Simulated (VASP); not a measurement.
# Ta2H under changes of volume

One of the cells (13.203 Å³/atom); the others are scaled copies at fixed shape and fractional positions:

```
CELL_PARAMETERS angstrom
1.73189 -2.38717 0.00000
1.73189 2.38717 0.00000
0.00000 0.00000 4.79008
ATOMIC_POSITIONS crystal
Ta 0.50000 0.00000 0.73543
Ta 0.00000 0.50000 0.26457
H 0.00000 0.00000 0.00000
```

The cell comes from a database or a generator and needn't be the stable form of this composition.

- Program: VASP 6.6.1
- Functional: PBE
- Potentials or basis: VASP PAW PBE potentials, release 64 (Ta_pv, H)
- Cutoff: 520 eV
- k mesh: 10 × 10 × 6
- Occupations: fermi-dirac, width 0.05 eV
- Spin: no spin polarisation

```tsv
volume (Å³/atom)	energy over the lowest point (meV/atom)	pressure (GPa)	largest force (eV/Å)
12.167	46.64	17.2	0.095
12.426	?	?	?
12.685	8.16	6.8	0.031
13.203	0.00	-1.7	0.027
13.461	5.62	-5.4	0.052
13.720	16.95	-8.8	0.074
```

Problem. What does the run at 12.426 Å³/atom give?

Solution. Energy over the lowest point 23.22 meV/atom; pressure 11.7 GPa; largest force 0.062 eV/Å.

Worked out: A Birch-Murnaghan fit of order 3 (a polynomial in V^(-2/3)) to the other rows has its minimum at 13.10 Å³/atom with B0 = V·E''(V) = 204 GPa and B' = 3.7 at fixed shape and positions, which overstates the stiffness. It gives 23.24 meV/atom at 12.426 Å³/atom, against the run's 23.22, and -dE/dV = 11.8 GPa, against 11.7.

Energies are extrapolated to zero smearing.

Cost: 6 timed runs behind this (PBE equation of state; inputs of 3 atoms) needed 33 to 39 s of wall time each (median 37 s), on one MPI rank of Intel Xeon Platinum 8488C (Sapphire Rapids). Launch command: `mpirun -np 1 vasp_std > vasp.out`. The hosts were shared with other jobs.
